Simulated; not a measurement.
The system is SnSeS.

```
Sn Se S
1.0
     3.76020    0.00000    0.00000
    -1.88010    3.25643    0.00000
     0.00000    0.00000    6.36403
Sn Se S
1 1 1
Cartesian
  0.0000 2.1710 0.0487
  0.0000 0.0000 4.8221
  1.8801 1.0855 1.4933
```

The cell comes from a database or a generator and needn't be the stable form of this composition.

```yaml
Program: an electronic-structure code
Task: relaxation of cell and atoms
Functional: PBE0
Potentials_or_basis: built-in PAW
Cutoff: "420 eV (not typed: the program's choice for these potentials)"
k_mesh: 6 × 6 × 4
Occupations: fermi-dirac, width 0.05 eV
Spin: no spin polarisation
```

At the start: volume 25.98 Å³/atom.

Q: Where does the relaxation end?

A: It ends after 8 steps and the volume is 27.69 Å³/atom (+6.6 %); space group P3m1 (No. 156, to 0.05 Å).

Step by step:
```tsv
step	energy change (eV)	largest force (eV/Å)	volume (Å³)
1	0.0000	0.2471	77.93
2	-0.0089	0.0169	78.41
3	-0.0108	0.0471	79.24
4	-0.0122	0.0176	80.26
5	-0.0130	0.0107	82.09
6	-0.0130	0.0044	82.80
7	-0.0129	0.0006	83.08
8	-0.0147	0.0006	83.08
```

Final structure:
```
Sn Se S
1.0
     3.74366    0.00000    0.00000
    -1.87183    3.24211    0.00000
     0.00000    0.00000    6.84480
Sn Se S
1 1 1
Direct
  0.33333 0.66667 0.00728
  0.00000 0.00000 0.77671
  0.66667 0.33333 0.21601
```

Caveat: the plane-wave basis is chosen anew once the cell has moved, so the energies of steps on either side of that aren't comparable; this functional lacks dispersion, which binds the layers, so the pressure and a relaxed spacing across them are unreliable; the PAW data sets come from PBE, with cores solved anew for the run's functional, which leaves a small shift of forces and pressure.

Time and hardware: the PBE0 cell relaxation behind this (3 atoms in its input) took 4.7 min of wall time on one NVIDIA H100 GPU, with 2 threads of AMD EPYC 7R13 (Zen 3). The host was shared, so the time is rough. The program was a development build.
